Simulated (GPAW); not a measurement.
A run of GPAW 26.7.0 is set up as follows.

The input run.py:

```python
from ase.calculators.mixing import SumCalculator
from ase.dft.bandgap import bandgap
from ase.io import read, write
from ase.units import GPa
from dftd3.ase import DFTD3
from gpaw import GPAW, PW

atoms = read('V.xyz')
atoms.set_initial_magnetic_moments([2.0])

calc = GPAW(mode=PW(600),
            xc='MGGA_X_SCAN+MGGA_C_SCAN',
            kpts={'size': (12, 12, 12), 'gamma': True},
            occupations={'name': 'fermi-dirac', 'width': 0.05},
            setups={'V': '5:d,6.2'},
            nbands=-38,
            convergence={'density': 1e-05, 'energy': 1e-05},
            maxiter=50,
            txt='gpaw.txt')
atoms.calc = SumCalculator([calc, DFTD3(method='scan', damping='d3bj')])
energy = atoms.get_potential_energy()
forces = atoms.get_forces()
stress = atoms.get_stress()
calc.write('gs.gpw')
write('result.traj', atoms)
print(f'Energy: {energy:.6f} eV')
print('Forces (eV/A):')
print(forces.round(4))
print('Stress (GPa):', (stress / GPa).round(3))
print('Moments:', calc.get_magnetic_moments().round(3))
print('Fermi level:', round(calc.get_fermi_level(), 4), 'eV')
print(f'Gap: {bandgap(calc)[0]:.4f} eV, direct: {bandgap(calc, direct=True)[0]:.4f} eV')

path = atoms.cell.bandpath('GHNGPH,PN', npoints=80, eps=1e-4)
bs_calc = calc.fixed_density(kpts=path, symmetry='off', nbands=-45,
                             convergence={'bands': 'CBM+6.0', 'eigenstates': 1e-6}, txt='bands.txt')
bs = bs_calc.band_structure()
bs.write('bs.json')
print(f'Gap on the path: {bandgap(bs_calc)[0]:.4f} eV')
```

V.xyz

```xyz
1
Lattice="-1.5143500000 1.5143500000 1.5143500000 1.5143500000 -1.5143500000 1.5143500000 1.5143500000 1.5143500000 -1.5143500000" Properties=species:S:1:pos:R:3 pbc="T T T"
V      0.0000000000      0.0000000000      0.0000000000
```

Potentials or basis: GPAW PAW data sets (gpaw-data 1.2.1), other valence, pw.

Run with:

```bash
$ OMP_NUM_THREADS=1 python run.py
```

Q: Predict the band gap along the path.

A: None (metal or under the smearing width).

Q: What does it give for the site moments?

A: V +2.23 μB.

Levels at the corners of the path, in eV from the Fermi level:
Spin up:
| point | band 1 | band 2 | band 3 | band 4 | band 5 | band 6 |
| --- | --- | --- | --- | --- | --- | --- |
| Γ | -9.13 | -4.69 | -4.69 | -4.69 | 5.25 | 5.25 |
| H | -2.25 | -2.25 | -1.53 | -1.53 | -1.53 | 8.17 |
| N | -6.55 | -6.01 | -1.17 | -0.52 | 2.66 | 5.72 |
| Γ | -9.13 | -4.69 | -4.69 | -4.69 | 5.25 | 5.25 |
| P | -5.49 | -5.49 | -5.49 | 5.83 | 5.83 | 7.52 |
| H | -2.25 | -2.25 | -1.53 | -1.53 | -1.53 | 8.17 |
| P | -5.49 | -5.49 | -5.49 | 5.83 | 5.83 | 7.52 |
| N | -6.55 | -6.01 | -1.17 | -0.52 | 2.66 | 5.72 |
Spin down:
```
point  band 1  band 2  band 3  band 4
    Γ   -8.07    5.63    5.63    5.63
    H   -2.08   -2.08    9.67    9.67
    N   -1.98    0.28    3.15    6.62
    Γ   -8.07    5.63    5.63    5.63
    P    0.79    0.79    0.79    6.77
    H   -2.08   -2.08    9.67    9.67
    P    0.79    0.79    0.79    6.77
    N   -1.98    0.28    3.15    6.62
```

Caveat: the pressure on the cell as given is tens of GPa; the PAW data sets were made with another functional, which shifts forces and pressure a little; pairwise dispersion overbinds metals, which lowers pressure and volume; the U is typed as a test and isn't derived for this compound. The state reached can hang on the start; a lower one may exist.

Time and hardware: the SCAN+D3(BJ)+U band structure behind this took 5.3 min of wall time on one thread of Arm Neoverse V1. The host was shared with other jobs.
